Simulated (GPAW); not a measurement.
A run of GPAW 26.7.0:

Contents of run.py:

```python
from ase.dft.bandgap import bandgap
from ase.io import read, write
from ase.units import GPa
from gpaw import GPAW, PW

atoms = read('POSCAR')
atoms.set_initial_magnetic_moments([0.0, 1.0, 1.0, 1.0])

calc = GPAW(mode=PW(600),
            xc='PBE',
            kpts={'size': (8, 8, 8), 'gamma': True},
            occupations={'name': 'fermi-dirac', 'width': 0.05},
            nbands=45,
            convergence={'density': 1e-05, 'energy': 1e-05},
            maxiter=150,
            txt='gpaw.txt')
atoms.calc = calc
energy = atoms.get_potential_energy()
forces = atoms.get_forces()
stress = atoms.get_stress()
calc.write('gs.gpw')
write('result.traj', atoms)
print(f'Energy: {energy:.6f} eV')
print('Forces (eV/A):')
print(forces.round(4))
print('Stress (GPa):', (stress / GPa).round(3))
print('Moments:', calc.get_magnetic_moments().round(3))
print('Fermi level:', round(calc.get_fermi_level(), 4), 'eV')
print(f'Gap: {bandgap(calc)[0]:.4f} eV, direct: {bandgap(calc, direct=True)[0]:.4f} eV')
```

The input POSCAR:

```
Ni3Ge
1.0
    3.5303341067      0.0000000000      0.0000000000
    0.0000000000      3.5303341067      0.0000000000
    0.0000000000      0.0000000000      3.5303341067
Ge Ni
1 3
Direct
    0.0148160000      0.0061330000     -0.0041840000
    0.4906550000      0.4997770000      0.0035350000
   -0.0045840000      0.4970620000      0.5013130000
    0.4873970000      0.0024950000      0.4968110000
```

Potentials or basis: GPAW PAW data sets (gpaw-data 1.2.1), pw.

Run with:

```console
$ OMP_NUM_THREADS=1 python run.py
```

Hardware: 1 thread of Arm Neoverse V2, on a shared host.

Question: Estimate the wall time of this run.

Answer: Run time: 11 min on 1 thread of Arm Neoverse V2 (shared host), peak memory 0.81 GiB. Counts: scf iterations 16, plane waves 1492, bands 45, k points 260.
